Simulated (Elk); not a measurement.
Hg in Elk: convergence with rgkmax

Hg:

```
Hg
1.0
    -1.87674    1.87674    1.91684
     1.87674   -1.87674    1.91684
     1.87674    1.87674   -1.91684
Hg
1
Cartesian
  0.0000 0.0000 1.9168
```

```yaml
Program: Elk 11.2.3 (patched build)
Task: convergence study
Functional: LDA
Potentials_or_basis: APW+lo
rgkmax: 4
k_mesh: 10 × 10 × 10
Occupations: fermi-dirac, width 0.05 eV
Spin: no spin polarisation
```

These are the settings of the first run; the series varies rgkmax, with any setting tied to it.

Hardware: 4 threads of Arm Neoverse V1 (shared host).

```tsv
rgkmax	energy less the tightest run, at zero smearing (meV/atom)	SCF cycles	CPU time (s)	peak memory (GiB)
4	9971.44	16	21	0.08
5	3921.07	17	24	0.08
6	1294.75	17	25	0.08
7	351.31	17	25	0.08
8	84.34	17	26	0.08
9	18.34	17	29	0.08
10	3.63	17	32	0.08
11	0.00	17	38	0.09
```

Not settled before the last step: the energy (to 1 meV/atom). The tightest run that finished is the yardstick and may itself not be fully converged.

Spin-orbit coupling is left out, which matters for the levels of Hg.
